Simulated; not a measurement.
## KH: from pressures at one cell to lattice constants

```cif
data_structure
_symmetry_space_group_name_H-M 'P 1'
_symmetry_Int_Tables_number 1
_cell_length_a 4.0305
_cell_length_b 4.0305
_cell_length_c 4.0305
_cell_angle_alpha 60.000
_cell_angle_beta 60.000
_cell_angle_gamma 60.000
_cell_volume 46.30
loop_
_atom_site_label
_atom_site_type_symbol
_atom_site_fract_x
_atom_site_fract_y
_atom_site_fract_z
_atom_site_occupancy
K1 K 0.00000 0.00000 0.00000 1
H1 H 0.50000 0.50000 0.50000 1
```

The runs use the primitive cell with vectors (0.000, 2.850, 2.850), (2.850, 0.000, 2.850), (2.850, 2.850, 0.000) Å, to which the k mesh refers.

The cell is COD entry 9008653, as deposited and not checked against the literature; nothing was relaxed.

All-electron LAPW, scalar-relativistic.

Numerical set-up: a Γ-centred 7×7×7 k mesh, Fermi–Dirac smearing of 0.02 eV, basis error target 0.25 meV/atom, no spin polarisation.

With PBE, a Birch–Murnaghan fit over five volumes gives V0 = 23.11 Å³/atom, B0 = 13.7 GPa and B0′ = 3.81. At the listed cell (23.15 Å³/atom) the functionals give these pressures:

```csv
functional,P (GPa)
PBE,-0.02
LDA,-1.69
PBEsol,-0.68
r²SCAN,-0.31
```

Taking the stiffness at this cell, B = B0 + B0′P = 13.7 GPa, to hold for all functionals, estimate each one's zero-pressure volume for this shape.

Murnaghan's form from the cell, V0 = V (1 − B0′P/B)^(−1/B0′), gives PBEsol 22.12, r²SCAN 22.65 Å³/atom, against 23.11 for PBE; in length, PBEsol -1.5 %, r²SCAN -0.7 % from PBE. Each functional's own stiffness differs, by 20 to 30 % at times, and the shifts of volume are uncertain by as much. LDA lies too far from zero pressure for this estimate.

Time and hardware: 8 timed runs behind this (inputs of 2 atoms) took 1 to 7.4 s of wall time each (median 1.7 s), on one thread of Arm Neoverse V1 or Intel Xeon 6975P-C (Granite Rapids). Launch command: `dft run input.yaml --threads 1 --pin off --max-ram 2048MiB --backend cpu --events-out ev --progress --plain --runs-dir out`. The hosts were shared, so the times are rough. The program was a development build.
